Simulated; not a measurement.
Runs of the program on Br. It takes space group Cmce (No. 64, orthorhombic). Conventional cell: a = 6.726 Å, b = 4.645 Å, c = 8.702 Å, α = 90.00°, β = 90.00°, γ = 90.00°. Br (site symmetry m) is surrounded by 1 Br at 2.29 Å.

| level | gap on the mesh (eV) | pressure (GPa) | largest force (eV/Å) |
| --- | --- | --- | --- |
| PBE | 1.91 | 1.8 | 0.87 |
| r2SCAN | 2.23 | 0.7 | (b) |
| LDA | 1.76 | -1.2 | 0.69 |
| PBEsol | (c) | (a) | 0.72 |

Alike in all rows: task band structure; potentials or basis all-electron LAPW, scalar-relativistic; no spin polarisation; cell as given; k mesh 7 × 7 × 3; cutoff (eV) 319; smearing fermi-dirac 0.05 eV; basis error allowed 0.002 eV/atom.

Q: Fill in the values left out.

A: (a) 0.1; (b) 0.59; (c) 1.85.

A k mesh can miss the band edges, and the runs leave out spin-orbit coupling on Br.

Time and hardware: 4 timed runs behind this (inputs of 4 atoms) needed 89 s to 1.7 min of wall time each, on 2 threads of Intel Xeon at 2.5 GHz (Skylake/Cascade Lake). The hosts were shared, and the program was a development build.
